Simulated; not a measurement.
**Point defect: Mg on an Al site in AlN**

These are results of DFT PBE, scalar-relativistic, plane waves, PAW, not measurements. Settings: 420 eV cutoff, 2×2×2 k-mesh, shifted by half a step, Gaussian smearing of 0.01 eV, collinear spin in charge 0 alone.

Host crystal, relaxed:

```xyz
4
Lattice="3.1302 0.0000 0.0000 -1.5651 2.7108 0.0000 0.0000 0.0000 5.0180" Properties=species:S:1:pos:R:3 pbc="T T T"
Al    1.5651    0.9036    2.5052
Al    0.0000    1.8072    5.0142
N     1.5651    0.9036    4.4197
N     0.0000    1.8072    1.9107
```

Supercell of 36 atoms, rows in host cell vectors: 1 -1 1; 1 2 1; -2 -1 1. Atoms relax at the host's cell from a start displaced at random by 0.05 Å near the defect, so other minima may exist. The cell is small, so energies carry finite-size errors of tenths of an eV. The host's Kohn–Sham gap is 4.03 eV. Atoms are taken from and returned to the elements' standard states. Charged cells are corrected for image charges with the computed static dielectric tensor (mean 8.8) and aligned with the host's potential at far atoms (alignment terms reach 0.20 eV). No band-filling term is added, and the Fermi level counts from the host's valence band top.

Defect: Mg on an Al site at (0.667, 0.333, 0.499) of the host cell.

Task: What is the formation energy of the neutral defect?

Result: 3.34 eV.

Task: Does the neutral defect carry a moment, and how do its surroundings relax?

Result: It changes the cell's moment by 1.00 μB. The nearest neighbours before are 3 N at 1.90 Å, 1 N at 1.92 Å; after relaxation the atoms near the site are 3 N at 2.02 Å, 1 N at 2.10 Å; the largest move is 0.16 Å.

Task: Charges +1, 0, -1 were computed. Which is stable where in the gap?

Result: Among the charges computed the stable one is 0 at the valence band top, changing to -1 at 0.28 eV. In charge +1 the extra carrier would gain by moving to a band edge of the host, so it isn't bound in the gap. In charge +1 the cell has partly filled bands: a level of the defect may be part filled, the carrier may sit in the host's bands, or levels may cross between the k points, so transitions that involve it are doubtful. Levels between neighbouring charges: (+1/0) -0.31 eV, (0/-1) 0.28 eV.

Cost: 7 of the runs behind this took 1.9 to 78 s of wall time each (median 5.3 s), on 1 to 4 threads of AMD EPYC 7R43 (Zen 3) or virtual AMD Turin (Zen 5), where recorded. Of these: PBE single point, 2.7 s on 4 threads; PBE relaxation (3 runs), 21 to 78 s each on 4 threads. Launch command of the longest: `dft run input.yaml --threads 4 --pin off --max-ram 10240MiB --backend cpu --events-out ev --progress --plain --runs-dir out`. This isn't a like-for-like benchmark. Some machines were shared, and the program was a development build.
